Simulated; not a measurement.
**TiRh: do energies and stresses tell the same story?**

Theory: DFT PBE, scalar-relativistic, plane waves, PAW.

Cutoff 420 eV; k points 14×14×12 on the computed 2-atom cell (Γ-centred); Gaussian smearing, width 0.10 eV; no spin polarisation.

Relaxed cell: P4/mmm, a = 2.966 Å, b = 2.966 Å, c = 3.407 Å, α = 90.00°, β = 90.00°, γ = 90.00°, 2 atoms in the primitive cell. Whether it is the stable form of this composition wasn't checked.

Energies at zero smearing and pressures from the stress tensor, at volumes with shape and atoms relaxed:
```json
{"V (Å³/atom)": "13.186", "E − E(first) (meV/atom)": "0.00", "P (GPa)": "32.11"}
{"V (Å³/atom)": "13.636", "E − E(first) (meV/atom)": "-75.39", "P (GPa)": "22.01"}
{"V (Å³/atom)": "14.085", "E − E(first) (meV/atom)": "-124.64", "P (GPa)": "13.44"}
{"V (Å³/atom)": "14.535", "E − E(first) (meV/atom)": "-151.71", "P (GPa)": "6.17"}
{"V (Å³/atom)": "14.984", "E − E(first) (meV/atom)": "-159.96", "P (GPa)": "-0.01"}
{"V (Å³/atom)": "15.434", "E − E(first) (meV/atom)": "-152.23", "P (GPa)": "-5.26"}
{"V (Å³/atom)": "15.883", "E − E(first) (meV/atom)": "-130.93", "P (GPa)": "-9.71"}
{"V (Å³/atom)": "16.483", "E − E(first) (meV/atom)": "-84.96", "P (GPa)": "-14.59"}
```

Task: Check P = −dE/dV between neighbouring volumes, and get the bulk modulus from the pressures alone.

Result: With 1 eV/Å³ = 160.2 GPa:
| middle V (Å³/atom) | −ΔE/ΔV (GPa) | mean P (GPa) |
| --- | --- | --- |
| 13.411 | 26.871 | 27.060 |
| 13.860 | 17.553 | 17.728 |
| 14.310 | 9.649 | 9.807 |
| 14.760 | 2.940 | 3.080 |
| 15.209 | -2.757 | -2.632 |
| 15.659 | -7.590 | -7.482 |
| 16.183 | -12.288 | -12.152 |

The two differ by 0.19 GPa at most. The mean of two end pressures misses the average over a step by about ΔV² P″/12, up to 0.14 GPa here; with that taken off 0.06 GPa remains. The stress is the derivative of the free energy, not of the energy at zero smearing, and with free energies 0.01 GPa remains. Around V = 14.984 Å³/atom, the two neighbours give B = −V ΔP/ΔV = 14.984 × 11.43 / 0.899 = 190.4 GPa, against B0 = 189.5 GPa from the Birch–Murnaghan fit of the energies.

Wall time of the runs with 2 atoms in the input, where recorded: PBE fixed-volume relaxation (7 runs), 16 to 30 s each on one thread of Intel Xeon Platinum 8488C (Sapphire Rapids); PBE single point, 28 s on one thread of Arm Neoverse V2; PBE cell relaxation, 34 s on one thread of Arm Neoverse V2. Launch command: `dft run input.yaml --threads 1 --pin off --max-ram 2560MiB --backend cpu --events-out ev --progress --plain --runs-dir out`. Each time covers all that its run computed. The hosts were shared with other jobs. The program was a development build.
